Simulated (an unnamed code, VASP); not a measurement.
# ZnS in two plane-wave programs, part 2 of 2

One calculation is typed for both programs; each brings its own data sets. How far apart do they land? The cell is taken from a series of runs on this material, whose earlier steps may have relaxed, scaled, displaced or heated it; both programs get it as it stands.

VASP 6.6.1 and the unnamed code.

So far: The structure; the unnamed code: zone-centre phonons, LDA.

### Step 3. VASP: zone-centre phonons, LDA

Level of this step: LDA; plane waves and PAW (S, Zn) (VASP).

The same cell, functional (in two slightly different forms) and mesh now go to VASP, with its own data sets.

Lines of VASP's logs that name or quote its potential files are left out.

The input, INCAR:

```
SYSTEM = ZnS
PREC = Accurate
ENCUT = 500
EDIFF = 1E-08
NELM = 120
ISMEAR = 0
SIGMA = 0.01
LREAL = .FALSE.
ALGO = Normal
GGA = PW92
NBANDS = 15
LORBIT = 11
LWAVE = .FALSE.
LCHARG = .FALSE.
ISIF = 2
IBRION = 8
LEPSILON = .TRUE.
LASPH = .TRUE.
GGA_COMPAT = .FALSE.
EFERMI = MIDGAP
KPAR = 2
```

The input, POSCAR:

```
ZnS
1.0
    0.0000000000      2.6791272696      2.5689070406
    2.6791272696      0.0000000000      2.5689070406
    2.6791272696      2.6791272696      0.0000000000
S Zn
1 1
Direct
    0.0000000000      0.0000000000      0.0000000000
    0.7500000000      0.7500000000      0.7500000000
```

The input, KPOINTS:

```
Automatic mesh
0
Gamma
12 12 12
0 0 0
```

Potentials, in the order of the species: S and Zn (LDA family, release 64).

The run is started by

```sh
mpirun -np 2 vasp_std
```

Numbers of over 12 decimals in the logs are rounded to 6 here.

What it wrote:

```text
[banner, memory and clock lines left out]
running    2 mpi-ranks, on    1 nodes
 distrk:  each k-point on    1 cores,    2 groups
 distr:  one band on    1 cores,    1 groups

 POSCAR found type information on POSCAR S Zn
 POSCAR found :  2 types and       2 ions
|                                                                             |
|               ----> ADVICE to this user running VASP <----                  |
|                                                                             |
|     You enforced a specific xc type in the INCAR file but a different       |
|     [... a line on the potential file left out ...]
|     I HOPE YOU KNOW WHAT YOU ARE DOING!                                     |
|                                                                             |

 LDA part: xc-table for (Slater(with rela. corr.)+PW92), standard interpolation
 POSCAR, INCAR and KPOINTS ok, starting setup
 FFT: planning ... GRIDC
 FFT: planning ... GRID_SOFT
 FFT: planning ... GRID
 WAVECAR not read
 entering main loop
       N       E                     dE             d eps       ncg     rms          rms(c)
DAV:   1     0.806782014103E+02    0.80678E+02   -0.85264E+03  4898   0.142E+03
DAV:   2    -0.329693215182E+01   -0.83975E+02   -0.78482E+02  5359   0.265E+02
DAV:   3    -0.858527045315E+01   -0.52883E+01   -0.52579E+01  6269   0.637E+01
DAV:   4    -0.864064474057E+01   -0.55374E-01   -0.55356E-01  5646   0.678E+00
DAV:   5    -0.864125831713E+01   -0.61358E-03   -0.61356E-03  6402   0.701E-01    0.776E+00
DAV:   6    -0.823578236782E+01    0.40548E+00   -0.80862E-01  7362   0.339E+01    0.593E+00
DAV:   7    -0.820578142309E+01    0.30001E-01   -0.25902E-01  5919   0.544E+00    0.282E+00
DAV:   8    -0.819966603189E+01    0.61154E-02   -0.58410E-03  7520   0.135E+00    0.657E-01
DAV:   9    -0.819909523137E+01    0.57080E-03   -0.12536E-03  5583   0.272E-01    0.796E-02
DAV:  10    -0.819911029115E+01   -0.15060E-04   -0.86789E-05  6178   0.884E-02    0.253E-02
DAV:  11    -0.819910746396E+01    0.28272E-05   -0.10228E-05  7601   0.707E-02    0.473E-03
DAV:  12    -0.819910756871E+01   -0.10475E-06   -0.12077E-06  5933   0.134E-02    0.220E-03
DAV:  13    -0.819910757548E+01   -0.67785E-08   -0.63083E-08  6304   0.258E-03
   1 F= -.81991076E+01 E0= -.81991076E+01  d E =0.000000E+00
 Linear response reoptimize wavefunctions to high precision
DAV:   1    -0.819910757608E+01   -0.60049E-09   -0.18094E-09  4622   0.114E-03
DAV:   2    -0.819910757614E+01   -0.55479E-10   -0.64698E-10  3502   0.214E-04
 Linear response G [H, r] |phi>, progress :
  Direction:   1
       N       E                     dE             d eps       ncg     rms
RMM:   1    -0.471141057003E+02   -0.47114E+02    0.16450E+02  8297   0.743E+01
RMM:   2    -0.491477493256E+02   -0.20336E+01   -0.10464E+01  8380   0.269E+01
RMM:   3    -0.493414810193E+02   -0.19373E+00   -0.80852E-01  9166   0.668E+00
RMM:   4    -0.493475296049E+02   -0.60486E-02   -0.30442E-02  9364   0.137E+00
RMM:   5    -0.493477154263E+02   -0.18582E-03   -0.19243E-03  9562   0.321E-01
RMM:   6    -0.493477922785E+02   -0.76852E-04   -0.18306E-04  9585   0.854E-02
RMM:   7    -0.493477931599E+02   -0.88146E-06    0.27790E-06  9697   0.251E-02
RMM:   8    -0.493477965975E+02   -0.34376E-05   -0.21234E-06  9735   0.833E-03
RMM:   9    -0.493477959552E+02    0.64238E-06    0.72716E-06  8967   0.276E-03
RMM:  10    -0.493477955486E+02    0.40653E-06    0.11587E-05  7336   0.111E-03
RMM:  11    -0.493477956062E+02   -0.57557E-07    0.11977E-05  6394   0.436E-04
RMM:  12    -0.493477956303E+02   -0.24127E-07    0.11929E-05  5597   0.233E-04
RMM:  13    -0.493477955469E+02    0.83390E-07    0.12328E-05  4981   0.141E-04
RMM:  14    -0.493477951933E+02    0.35363E-06    0.13740E-05  4637   0.112E-04
RMM:  15    -0.493477949285E+02    0.26476E-06    0.18144E-05  4264   0.989E-05
RMM:  16    -0.493477952363E+02   -0.30773E-06    0.11479E-05  3988   0.946E-05
RMM:  17    -0.493477952186E+02    0.17652E-07    0.13663E-05  3757   0.930E-05
RMM:  18    -0.493477952308E+02   -0.12211E-07    0.14352E-05  3557   0.927E-05
 Linear response G [H, r] |phi>, progress :
  Direction:   2
       N       E                     dE             d eps       ncg     rms
RMM:   1    -0.445222794287E+02   -0.44522E+02    0.18062E+02  8271   0.750E+01
RMM:   2    -0.469043179695E+02   -0.23820E+01   -0.91662E+00  8327   0.259E+01
RMM:   3    -0.471022717345E+02   -0.19795E+00   -0.71888E-01  9089   0.627E+00
RMM:   4    -0.471068066347E+02   -0.45349E-02   -0.23805E-02  9394   0.132E+00
RMM:   5    -0.471074453507E+02   -0.63872E-03   -0.23535E-03  9551   0.312E-01
RMM:   6    -0.471074934392E+02   -0.48088E-04   -0.14736E-04  9563   0.839E-02
RMM:   7    -0.471074973473E+02   -0.39081E-05   -0.12321E-05  9679   0.242E-02
RMM:   8    -0.471075016135E+02   -0.42663E-05   -0.25383E-05  9744   0.793E-03
[...]
RMM:   1    -0.553727271065E+00   -0.55373E+00   -0.21139E+00 18495   0.385E+00
RMM:   2    -0.580096926242E+00   -0.26370E-01   -0.13524E-02 25740   0.834E-01    0.142E+00
RMM:   3    -0.543639349495E+00    0.36458E-01   -0.25208E-02 25220   0.869E-01    0.740E-01
RMM:   4    -0.548893628819E+00   -0.52543E-02   -0.17204E-02 25806   0.713E-01    0.183E-01
RMM:   5    -0.555431163047E+00   -0.65375E-02   -0.98042E-04 25793   0.187E-01    0.402E-02
[...]
RMM:   7    -0.539054064362E+00   -0.25283E-03   -0.10215E-05 15143   0.192E-02    0.166E-03
RMM:   8    -0.539067702849E+00   -0.13638E-04   -0.54693E-07 15724   0.407E-03    0.648E-04
RMM:   9    -0.539067455081E+00    0.24777E-06   -0.81179E-08 15775   0.129E-03    0.373E-04
RMM:  10    -0.539071804877E+00   -0.43498E-05   -0.18217E-07 15031   0.396E-04    0.156E-04
RMM:  11    -0.539070367335E+00    0.14375E-05   -0.10013E-06 13513   0.180E-04    0.117E-05
RMM:  12    -0.539070339945E+00    0.27390E-07    0.41826E-08  9155   0.698E-05    0.201E-06
 change of polarisation eV/A/(eV/A) component  3 :     0.318     0.035     1.023
 dielectric tensor                  component  3 :     1.562     0.173     6.022
 Linear response DOF=           4
 Linear response progress:
  Degree of freedom:   1/  4
       N       E                     dE             d eps       ncg     rms          rms(c)
RMM:   1    -0.105675668812E+00   -0.10568E+00    0.51818E-02 35893   0.232E+00
RMM:   2    -0.103119793714E+00    0.25559E-02   -0.50830E-03 22785   0.693E-01    0.179E-01
RMM:   3    -0.103522360310E+00   -0.40257E-03   -0.36062E-04 24928   0.154E-01    0.889E-02
RMM:   4    -0.103930932007E+00   -0.40857E-03   -0.58880E-05 25251   0.556E-02    0.172E-02
RMM:   5    -0.103941097029E+00   -0.10165E-04   -0.40308E-06 26349   0.138E-02    0.953E-03
RMM:   6    -0.103925661870E+00    0.15435E-04   -0.31619E-07 25946   0.419E-03    0.478E-03
RMM:   7    -0.103929056152E+00   -0.33943E-05   -0.11662E-07 25660   0.138E-03    0.709E-04
RMM:   8    -0.103929310682E+00   -0.25453E-06   -0.35282E-08 27333   0.313E-04    0.138E-04
RMM:   9    -0.103928754150E+00    0.55653E-06   -0.40078E-08 27005   0.103E-04    0.442E-05
RMM:  10    -0.103928920250E+00   -0.16610E-06   -0.44665E-08 26913   0.413E-05    0.963E-06
RMM:  11    -0.103928934324E+00   -0.14074E-07   -0.47604E-08 26669   0.183E-05    0.587E-06
RMM:  12    -0.103928919822E+00    0.14502E-07   -0.47020E-08 23159   0.729E-06    0.524E-07
RMM:  13    -0.103928922532E+00   -0.27102E-08   -0.49622E-08 16291   0.403E-06    0.126E-07
 first order change of Fermi-energy   0.11439E-03
 force on displaced ion       1 direction 1 :  -6.988   0.000  -0.000
 Born effective charge ion    1 direction 1 :  -1.940   0.000   0.000
 Linear response progress:
  Degree of freedom:   2/  4
       N       E                     dE             d eps       ncg     rms          rms(c)
RMM:   1    -0.105054254365E+00   -0.10505E+00    0.50598E-02 20786   0.230E+00
RMM:   2    -0.102845447923E+00    0.22088E-02   -0.49093E-03 13561   0.676E-01    0.170E-01
RMM:   3    -0.103227461976E+00   -0.38201E-03   -0.33557E-04 14651   0.148E-01    0.860E-02
RMM:   4    -0.103618645261E+00   -0.39118E-03   -0.48091E-05 14793   0.523E-02    0.164E-02
RMM:   5    -0.103633291956E+00   -0.14647E-04   -0.31956E-06 15320   0.127E-02    0.923E-03
RMM:   6    -0.103618353219E+00    0.14939E-04   -0.31192E-07 15071   0.382E-03    0.440E-03
RMM:   7    -0.103620909134E+00   -0.25559E-05   -0.59649E-08 14972   0.127E-03    0.639E-04
RMM:   8    -0.103621416196E+00   -0.50706E-06   -0.28791E-09 15975   0.291E-04    0.110E-04
RMM:   9    -0.103620965684E+00    0.45051E-06    0.42610E-10 15738   0.907E-05    0.389E-05
RMM:  10    -0.103621104456E+00   -0.13877E-06   -0.11566E-09 15568   0.368E-05    0.671E-06
RMM:  11    -0.103621124349E+00   -0.19893E-07   -0.26719E-10 15667   0.162E-05    0.546E-06
RMM:  12    -0.103621110123E+00    0.14226E-07    0.15149E-09 13278   0.638E-06    0.317E-07
RMM:  13    -0.103621112073E+00   -0.19499E-08   -0.19144E-09  9246   0.346E-06    0.136E-07
 first order change of Fermi-energy   0.87117E-03
 force on displaced ion       1 direction 3 :   0.000   0.000  -6.696
 Born effective charge ion    1 direction 3 :   0.000   0.000  -1.834
 Linear response progress:
  Degree of freedom:   3/  4
       N       E                     dE             d eps       ncg     rms          rms(c)
RMM:   1    -0.212691631135E+00   -0.21269E+00    0.14258E-03 20190   0.218E+00
RMM:   2    -0.210578587891E+00    0.21130E-02   -0.30938E-03 22891   0.481E-01    0.126E-01
RMM:   3    -0.210376735657E+00    0.20185E-03   -0.73002E-05 27215   0.705E-02    0.739E-02
RMM:   4    -0.210119648511E+00    0.25709E-03   -0.13231E-05 26907   0.267E-02    0.436E-03
RMM:   5    -0.210118368455E+00    0.12801E-05   -0.30166E-07 28168   0.467E-03    0.143E-03
RMM:   6    -0.210122765604E+00   -0.43971E-05   -0.36099E-08 27966   0.146E-03    0.281E-04
RMM:   7    -0.210123223176E+00   -0.45757E-06   -0.72806E-09 28289   0.374E-04    0.130E-04
RMM:   8    -0.210123304717E+00   -0.81541E-07   -0.31795E-09 27628   0.161E-04    0.347E-05
RMM:   9    -0.210123099431E+00    0.20529E-06    0.16553E-09 28252   0.513E-05    0.143E-05
RMM:  10    -0.210123060883E+00    0.38548E-07    0.24105E-09 28772   0.189E-05    0.119E-06
RMM:  11    -0.210123065305E+00   -0.44217E-08    0.25453E-09 23969   0.800E-06    0.497E-07
 first order change of Fermi-energy  -0.79711E-05
 force on displaced ion       2 direction 1 :  -6.978   0.000   0.000
 Born effective charge ion    2 direction 1 :   1.940   0.000   0.000
 Linear response progress:
  Degree of freedom:   4/  4
       N       E                     dE             d eps       ncg     rms          rms(c)
RMM:   1    -0.212255019815E+00   -0.21226E+00    0.41063E-03 11880   0.218E+00
RMM:   2    -0.210330624250E+00    0.19244E-02   -0.28661E-03 13356   0.466E-01    0.121E-01
RMM:   3    -0.210126480145E+00    0.20414E-03   -0.70032E-05 15896   0.686E-02    0.712E-02
RMM:   4    -0.209865353763E+00    0.26113E-03   -0.13317E-05 15636   0.274E-02    0.365E-03
RMM:   5    -0.209866554469E+00   -0.12007E-05   -0.33153E-07 16475   0.469E-03    0.147E-03
RMM:   6    -0.209871542534E+00   -0.49881E-05   -0.42791E-08 16303   0.145E-03    0.280E-04
RMM:   7    -0.209872169574E+00   -0.62704E-06   -0.64909E-09 16584   0.368E-04    0.110E-04
RMM:   8    -0.209871887401E+00    0.28217E-06   -0.22845E-09 15810   0.142E-04    0.266E-05
RMM:   9    -0.209871750205E+00    0.13720E-06    0.94994E-11 16705   0.497E-05    0.104E-05
RMM:  10    -0.209871709680E+00    0.40525E-07    0.17338E-11 16782   0.189E-05    0.121E-06
RMM:  11    -0.209871714290E+00   -0.46098E-08   -0.41909E-11 14221   0.815E-06    0.502E-07
 first order change of Fermi-energy  -0.88152E-04
 force on displaced ion       2 direction 3 :   0.000   0.000  -6.689
 Born effective charge ion    2 direction 3 :   0.000   0.000   1.834
 Born effective charges drift removed
 Linear response finished
```

OUTCAR, selected parts (step 3):

```text
ion  position               nearest neighbor table
   1  0.000  0.000  0.000-   2 2.29   2 2.29   2 2.29   2 2.29
   2  0.750  0.750  0.750-   1 2.29   1 2.29   1 2.29   1 2.29

  LATTYP: Found a body centered tetragonal cell.
 ALAT       =     3.7888581200
 C/A-ratio  =     1.3560323239

 Subroutine GETGRP returns: Found  8 space group operations
 (whereof  8 operations were pure point group operations)

The static configuration has the point symmetry D_2d.

 Found    163 irreducible k-points:

   k-points           NKPTS =    163   k-points in BZ     NKDIM =    163   number of bands    NBANDS=     15

   dimension x,y,z NGX =    28 NGY =   28 NGZ =   28
   dimension x,y,z NGXF=    56 NGYF=   56 NGZF=   56

   ENCUT  =  500.0 eV  36.75 Ry    6.06 a.u.   6.77  6.77  6.91*2*pi/ulx,y,z

   NELECT =      18.0000    total number of electrons

 k-points in reciprocal lattice and weights: Automatic mesh
   0.00000000  0.00000000  0.00000000       0.001
   0.08333333  0.00000000  0.00000000       0.005
   0.16666667 -0.00000000  0.00000000       0.005
   0.25000000 -0.00000000  0.00000000       0.005
   0.33333333 -0.00000000  0.00000000       0.005
   0.41666667 -0.00000000  0.00000000       0.005
   0.50000000 -0.00000000  0.00000000       0.002
   0.08333333  0.08333333  0.00000000       0.001
   0.16666667  0.08333333  0.00000000       0.005
[...]
-0.33333333  0.16666667  0.50000000       0.002
  -0.25000000  0.25000000  0.50000000       0.001

 average (electrostatic) potential at core
       1 -88.6999       2 -37.0038

  Total        0.0484578      0.0484578      0.4477089      0.0000000     -0.0000000      0.0000000
  in kB        2.1052788      2.1052788     19.4509667      0.0000000     -0.0000000      0.0000000
  external PRESSURE =       7.8871748 kB  Pullay stress =       0.0000000 kB

  energy-cutoff  :      500.00
  volume of cell :       36.88
      direct lattice vectors                 reciprocal lattice vectors
     0.000000000  2.679127270  2.568907041    -0.186627939  0.186627939  0.194635303
     2.679127270  0.000000000  2.568907041     0.186627939 -0.186627939  0.194635303
     2.679127270  2.679127270  0.000000000     0.186627939  0.186627939 -0.194635303

 POSITION                                       TOTAL-FORCE (eV/Angst)
 -----------------------------------------------------------------------------------
      0.00000      0.00000      0.00000        -0.000000     -0.000000     -0.000000
      4.01869      4.01869      3.85336         0.000000      0.000000      0.000000
 -----------------------------------------------------------------------------------
    total drift:                                0.000001      0.000001      0.000001

 MACROSCOPIC STATIC DIELECTRIC TENSOR (including local field effects in DFT)
 ------------------------------------------------------
           6.190437     0.000000     0.000000
           0.000000     6.190437    -0.000000
           0.000000     0.000000     6.021817
 ------------------------------------------------------

 PIEZOELECTRIC TENSOR (including local field effects)  for field in x, y, z        (C/m^2)
          XX          YY          ZZ          XY          YZ          ZX
  --------------------------------------------------------------------------------
  x     0.00000     0.00000    -0.00000     0.00000    -0.64249     0.00000
  y     0.00000     0.00000    -0.00000     0.00000     0.00000    -0.64249
  z     0.00000     0.00000     0.00000    -0.68867     0.00000     0.00000

 BORN EFFECTIVE CHARGES (including local field effects) (in |e|, cummulative output)
 ---------------------------------------------------------------------------------
 ion    1
    1    -1.93983     0.00000     0.00000
    2     0.00000    -1.93983     0.00000
    3     0.00000     0.00000    -1.83395
 ion    2
    1     1.93983     0.00000    -0.00000
    2     0.00000     1.93983    -0.00000
    3     0.00000     0.00000     1.83395

 Eigenvectors and eigenvalues of the dynamical matrix
 ----------------------------------------------------

   1 f  =    8.907343 THz    55.966489 2PiTHz  297.116991 cm-1    36.837795 meV
             X         Y         Z           dx          dy          dz
      0.000000  0.000000  0.000000     0.819309   -0.000000    0.000000
      4.018691  4.018691  3.853361    -0.573352    0.000000    0.000000

   2 f  =    8.907343 THz    55.966489 2PiTHz  297.116991 cm-1    36.837795 meV
             X         Y         Z           dx          dy          dz
      0.000000  0.000000  0.000000     0.000000    0.819309    0.000000
      4.018691  4.018691  3.853361    -0.000000   -0.573352    0.000000

   3 f  =    8.719855 THz    54.788465 2PiTHz  290.863054 cm-1    36.062406 meV
             X         Y         Z           dx          dy          dz
      0.000000  0.000000  0.000000     0.000000    0.000000    0.819259
      4.018691  4.018691  3.853361     0.000000    0.000000   -0.573423

   4 f/i=    0.002010 THz     0.012628 2PiTHz    0.067040 cm-1     0.008312 meV
             X         Y         Z           dx          dy          dz
      0.000000  0.000000  0.000000     0.000000    0.000000   -0.573423
      4.018691  4.018691  3.853361     0.000000    0.000000   -0.819259

   5 f/i=    0.002825 THz     0.017750 2PiTHz    0.094231 cm-1     0.011683 meV
             X         Y         Z           dx          dy          dz
      0.000000  0.000000  0.000000     0.309477    0.482656    0.000000
      4.018691  4.018691  3.853361     0.442237    0.689706    0.000000

   6 f/i=    0.002825 THz     0.017750 2PiTHz    0.094231 cm-1     0.011683 meV
             X         Y         Z           dx          dy          dz
      0.000000  0.000000  0.000000    -0.482656    0.309477    0.000000
      4.018691  4.018691  3.853361    -0.689706    0.442237    0.000000

 MACROSCOPIC STATIC DIELECTRIC TENSOR IONIC CONTRIBUTION
 ------------------------------------------------------
           2.644156     0.000000    -0.000000
           0.000000     2.644156    -0.000000
          -0.000000    -0.000000     2.465949
 ------------------------------------------------------

 ELASTIC MODULI CONTR FROM IONIC RELAXATION (kBar)
 Direction    XX          YY          ZZ          XY          YZ          ZX
 --------------------------------------------------------------------------------
 XX           0.0000      0.0000      0.0000      0.0000      0.0000      0.0000
 YY           0.0000      0.0000      0.0000      0.0000      0.0000      0.0000
 ZZ           0.0000      0.0000      0.0000      0.0000      0.0000      0.0000
 XY           0.0000      0.0000      0.0000   -290.1038      0.0000      0.0000
 YZ           0.0000      0.0000      0.0000      0.0000   -308.2019      0.0000
 ZX           0.0000      0.0000      0.0000      0.0000      0.0000   -289.7445
 --------------------------------------------------------------------------------

 PIEZOELECTRIC TENSOR IONIC CONTR  for field in x, y, z        (C/m^2)
          XX          YY          ZZ          XY          YZ          ZX
  --------------------------------------------------------------------------------
  x     0.00000     0.00000     0.00000    -0.00000     0.84944     0.00000
  y     0.00000     0.00000     0.00000    -0.00000     0.00000     0.82361
  z     0.00000     0.00000     0.00000     0.79587     0.00000    -0.00000
```

The gap is read on the k-mesh alone, so it is an upper bound where the band edges lie off the mesh. The dielectric response converges more slowly with the mesh than energies do, so tensor and charges may still move on a finer one.

### Step 4. Differences

Known differences besides the potentials themselves: fixed occupations in the unnamed code, narrow Gaussian smearing in VASP; VASP's response is taken on the typed mesh, the unnamed code refines its own for the field response alone; the cutoff is 420 eV in the unnamed code and 500 eV in VASP; VASP's log shows a relativistic correction to its local exchange, the unnamed code's none. Total energies have different zeros and are not compared.

Compared:

```csv
quantity,unnamed code,VASP,difference
ε∞ xx,6.25,6.19,+0.89 %
ε∞ yy,6.25,6.19,+0.89 %
ε∞ zz,6.07,6.02,+0.80 %
Born charge of S1 (mean of the diagonal) (e),-1.89,-1.90,+0.01
Born charge of Zn2 (mean of the diagonal) (e),1.89,1.90,-0.01
optical mode 1 (cm⁻¹),289.5,290.9,-0.47 %
optical mode 2 to 3 (cm⁻¹),295.8,297.1,-0.43 %
```

Modes are paired by rising frequency, not by their patterns, so a pair may set unlike modes beside each other; they are those without the splitting of longitudinal modes.

### Step 5. Outcome

- r.m.s. difference of the optical zone-centre modes, each program's sorted by frequency (zone-centre phonons, LDA): 1.3 cm⁻¹
- difference in ε∞ xx (zone-centre phonons, LDA): +0.9 %

The r.m.s. difference of the optical zone-centre modes, each program's sorted by frequency is 1.3 cm⁻¹ (zone-centre phonons, LDA). Among the rows given in per cent, the largest difference of the zone-centre phonons, LDA pair is in ε∞ xx, +0.9 %. Such differences can come from data sets, numerical settings and the points named under the comparisons, not from the functional's error against experiment.

[Lines on the potential files, build, host, timing and source positions are cut from VASP's logs without a mark.]

[Logs are printed without paths, hosts, clocks, repeated set-up lines and the standing remarks that a program may print on its own settings, such as how far it seeks lower states.]

[Hosts, paths, dates, database ids (printed as entryN), source tags and the programs' standing remarks are cut or masked in the printed files.]

[VASP runs that did not converge can be left out without a line of their own.]
